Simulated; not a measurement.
A 2-atom cell of TlF started from a crystallographic database (r2SCAN+rVV10 geometry), in the program:

```cif
data_structure
_symmetry_space_group_name_H-M 'P 1'
_symmetry_Int_Tables_number 1
_cell_length_a 3.8982
_cell_length_b 3.8980
_cell_length_c 3.8979
_cell_angle_alpha 60.005
_cell_angle_beta 59.999
_cell_angle_gamma 59.996
_cell_volume 41.88
loop_
_atom_site_label
_atom_site_type_symbol
_atom_site_fract_x
_atom_site_fract_y
_atom_site_fract_z
_atom_site_occupancy
Tl1 Tl 0.00000 0.00000 0.00000 1
F1 F 0.50000 0.50000 0.50000 1
```

G0W0@PBE with 157 empty bands, a screening cutoff of 140 eV and a 4×4×4 mesh (PAW, contour deformation) gives 2.941 eV over the mesh points, from a PBE gap of 1.930 eV; it sums over 167 bands with 169 plane waves in the screening and a wave cutoff of 420 eV. The G0W0 figures hold for the stated bands, cutoff and mesh and aren't extrapolated. Spin-unpolarised throughout; all numbers are computed.

**Question.** Another run gave a Kohn-Sham gap of 1.930 eV and a G0W0 gap of 2.835 eV, summing over 78 bands with 65 plane waves in the screening and a wave cutoff of 420 eV. What was changed?

**Answer.** Empty bands 68, screening cutoff 80 eV. The counts of bands and plane waves show that both rose or fell; the cutoff follows only within a few eV.

**Question.** Estimate the gap with starting point r2SCAN, with them a wave cutoff of 500 eV.

**Answer.** 3.186 eV (+0.245 eV), from a Kohn-Sham gap of 2.270 eV.

**Question.** Estimate the gap with starting point LDA.

**Answer.** 2.991 eV (+0.050 eV), from a Kohn-Sham gap of 1.784 eV.

**Question.** Estimate the gap with potentials of the kind norm-conserving, with them a wave cutoff of 1320 eV.

**Answer.** 2.911 eV (-0.030 eV), from a Kohn-Sham gap of 1.935 eV.

Spin-orbit coupling is left out; in compounds of Pb, Bi, Tl or Hg it can lower a gap by up to about 1 eV, split its edges or invert the bands.

With a shallow d shell on the cation, G0W0 converges slowly in bands and cutoff, so these values are in doubt.

Cost: 5 timed runs behind this (inputs of 2 atoms) took 19 s to 3 min of wall time each (median 64 s), on 2 threads of Arm Neoverse N1. Launch command: `dft run input.yaml --threads 2 --pin off --max-ram 3686MiB --backend cpu --events-out ev --progress --plain --runs-dir out`. The hosts were shared, so the times are rough. The program was a development build.
